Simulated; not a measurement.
Here is a calculation.

File input.yaml:

```yaml
crystal:
  lattice:
    - [3.98576909, 0.0, 0.0]
    - [0.0, 3.98576909, 0.0]
    - [0.0, 0.0, 6.6584836]
  atoms:
    - { symbol: La, position: [0.0, 0.0, 0.0] }
    - { symbol: La, position: [0.5, 0.5, 0.5] }
    - { symbol: C, position: [0.5, 0.5, 0.097] }
    - { symbol: C, position: [0.5, 0.5, 0.903] }
    - { symbol: C, position: [0.0, 0.0, 0.597] }
    - { symbol: C, position: [0.0, 0.0, 0.403] }
hamiltonian:
  xc: pbe
  pseudopotentials: { kind: paw }
kpoints:
  mp_grid: { grid: [7, 7, 4] }
scf:
  occupations: { method: gaussian, width: 0.05 }
output:
  forces: true
  stress: true
  eigenvalues: true
  write_density: true
  write_potential: true
  elf: true
  volumetric_format: npy
```

Potentials or basis: built-in PAW.

Launch:

```sh
$ dft run input.yaml --threads 2 --pin off --max-ram 5632MiB --backend cpu --events-out ev --progress --plain --runs-dir out
```

(1) What does it give for the largest force?

(2) Estimate the pressure.

## Answers

(1) 0.297 eV/Å.

(2) -2.4 GPa.

Timing: the run behind this (6 atoms in its input) took 4.6 s of wall time on 2 threads of Arm Neoverse V1, with a peak memory of 0.39 GiB. The host was shared with other jobs. The program was a development build.
